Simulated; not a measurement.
## LaNiO3

**The experiment.** The Crystallography Open Database holds a cell as deposited of trigonal LaNiO3 (space group R-3c), temperature not stated (1992, doi:10.1103/PhysRevB.46.4414): a, c = 5.454, 13.106 Å, 11.25 Å³/atom.

Method: PBE+U (U_eff = 6.2 eV on Ni 3d), scalar-relativistic; collinear spin; PAW, 420 eV, Γ-centred 6×6×6 mesh, 0.05 eV Gaussian smearing. The datasets are the program's generated set soft_2.

```
La Ni O
1.0
     2.80003    1.61660    4.39852
    -2.80003    1.61660    4.39852
     0.00000   -3.23320    4.39852
La Ni O
2 2 6
Direct
  0.25000 0.25000 0.25000
  0.75000 0.75000 0.75000
  0.00000 0.00000 0.00000
  0.50000 0.50000 0.50000
  0.81805 0.68195 0.25000
  0.25000 0.81805 0.68195
  0.68195 0.25000 0.81805
  0.18195 0.31805 0.75000
  0.75000 0.18195 0.31805
  0.31805 0.75000 0.18195
```

The chain of runs began from a cell as deposited in COD, expanded in volume.

Magnetic state: ferromagnetic, site spin moments Ni 1.38; O -0.14 μB.

The geometry was relaxed with PBE+U and stays fixed; the gap of the first row includes a band path, the others are on their meshes. A negative pressure means that the level wants a smaller cell.

```csv
level,k-mesh,gap (eV),P (GPa),largest spin moment (μB),f electrons (Löwdin)
PBE+U (U_eff = 6.2 eV on Ni 3d),6×6×6,metal,0.0,1.38,0.28
PBE+U (U_eff = 6 eV on Ni 3d),6×6×6,metal,-0.3,1.37,0.28
PBE+U (U_eff = 1 eV on Ni 3d),6×6×6,metal,-4.6,0.89,0.28
```

Problem. What do the gap, the largest spin moment and the pressure become under PBE+U (U_eff = 2 eV on Ni 3d) (6×6×6)?

Solution. Gap zero (metallic), pressure -4.1 GPa, largest spin moment 0.99 μB.

**Reading the ladder.**

To first order a pressure P at this geometry moves the equilibrium volume by ΔV/V ≈ P/B0, with B0 = 137 GPa from PBE+U's equation of state: PBE+U (U_eff = 2 eV on Ni 3d) −4.08/137.3 = −3.0 %, about 11.6 Å³/atom; PBE+U (U_eff = 1 eV on Ni 3d) −4.63/137.3 = −3.4 %, about 11.5 Å³/atom (from 11.95). These are estimates, not relaxations.

The database's cell has 11.25 Å³/atom; among these estimates PBE+U (U_eff = 1 eV on Ni 3d) comes closest.

From U = 1 to 6.2 eV on Ni the pressure goes from -4.6 to 0.0 GPa, the crystal stays metallic, and the largest spin moment goes from 0.89 to 1.38 μB. A larger U localises the open shell and takes it out of the bonding, so the cell wants to grow.

**Comparison.** The computed cell (5.600, 13.196 Å, 11.95 Å³/atom) differs from the database's by +6.2 % in volume, about +2.0 % in length. The axes miss by +2.7 %, +0.7 %. The axes miss by different amounts; where weakly bound layers or chains set an axis, functionals without a dispersion term leave it too long. The database's entry may also be off.

No row holds spin–orbit coupling, which matters for elements this heavy.

Open d and f shells can converge to several self-consistent states; this is the one that the run reached.

Pressures are a third of the stress tensor's trace.

LaNiO3 remains metallic at every U, as expected for a broad, partly filled band of Ni e_g and O 2p character. Pressure and Ni moment rise together with U. Stronger exchange splitting favours majority-spin e_g states, which are σ-antibonding towards oxygen, and weakens Ni–O covalency, so the lattice pushes outward. At the largest U the moment of 1.38 μB exceeds the ionic value for low-spin d7. With the opposed oxygen moment, this suggests a configuration closer to d8 with ligand holes.

The ferromagnetic order conflicts with the known paramagnetic metal. Static +U probably overstabilises local moments that are quenched or fluctuate in the real, strongly covalent material. The uneven axis error is unlikely to come from missing dispersion, since the perovskite is a three-dimensional network of corner-sharing octahedra; distorted octahedra are a likelier source. The better volume at small U doesn't by itself establish that value as the right interaction strength, because PBE's own volume error enters too.

Time and hardware: 11 of the runs behind this (inputs of 10 atoms) took 17 s to 2.5 min of wall time each (median 1.7 min), on 4 threads of AMD EPYC 7R43 (Zen 3). For example: PBE+U single point (3 runs), 17 to 25 s each; PBE+U fixed-volume relaxation (7 runs), 1.7 to 2.5 min each. Launch command: `dft run input.yaml --threads 4 --pin off --max-ram 8192MiB --backend cpu --events-out ev --progress --plain --runs-dir out`. The times give a sense of scale, and aren't a controlled comparison. The hosts were shared, so the times are rough. The program was a development build.
